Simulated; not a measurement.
**YSi2Ir2: what symmetry allows forces and stress to be**

```xyz
5
Lattice="-2.0250 2.0250 4.9525 2.0250 -2.0250 4.9525 2.0250 2.0250 -4.9525" Properties=species:S:1:pos:R:3 pbc="T T T"
Y     0.0000    0.0000    0.0000
Si    0.0000    0.0000    3.7144
Si    0.0000    0.0000    6.1906
Ir    0.0000    2.1750    2.4763
Ir    2.0250    0.0000    2.4762
```

Level of theory: DFT PBE, scalar-relativistic, plane waves, PAW.

Cutoff 420 eV; k points 12×12×12 on the computed 5-atom cell (Γ-centred); Gaussian smearing, width 0.10 eV; no spin polarisation.

This distorted cell has space group Cm, with 2 operations.

Problem. Without a calculation: in which directions can each atom feel a force?

Solution. A force must be left unchanged by every operation that keeps its atom in place, so it lies in the space that those operations leave fixed. Atoms that the group maps onto each other feel forces of one size.
| atom | site symmetry | operations at the site | equivalent to atom | allowed force (Cartesian) |
| --- | --- | --- | --- | --- |
| Y1 | m | 2 | 1 | in the plane normal to (1.00, 0.00, 0.00) |
| Si2 | m | 2 | 2 | in the plane normal to (1.00, 0.00, 0.00) |
| Si3 | m | 2 | 3 | in the plane normal to (1.00, 0.00, 0.00) |
| Ir4 | m | 2 | 4 | in the plane normal to (1.00, 0.00, 0.00) |
| Ir5 | m | 2 | 5 | in the plane normal to (1.00, 0.00, 0.00) |

That leaves 10 independent force components of 15, tied by 2 conditions that the forces sum to zero, so 8 remain. A relaxation in this cell that keeps the symmetry moves the atoms in these directions alone.

Problem. And the stress tensor?

Solution. It must be invariant under the point group, which leaves 4 independent components: xz, xy vanish.

Problem. Do the computed values obey this?

Solution. Yes. Forces (eV/Å):
```
Y1   0.000  0.046 -0.030
Si2  0.000  1.589  1.445
Si3  0.000  0.035 -1.060
Ir4  0.000 -3.260 -0.340
Ir5  0.000  1.591 -0.015
```

Stress (GPa, compression positive, xx yy zz yz xz xy): 7.18 8.33 6.70 3.36 0.00 0.00. The program imposes the same operations on density, forces and stress, so this confirms the analysis and is no independent test of the calculation.

Spin–orbit coupling is left out, which can shift energies with elements as heavy as these.

Run time: the PBE single point behind this (5 atoms in its input) needed 53 s of wall time on one thread (processor not recorded). The program was a development build.
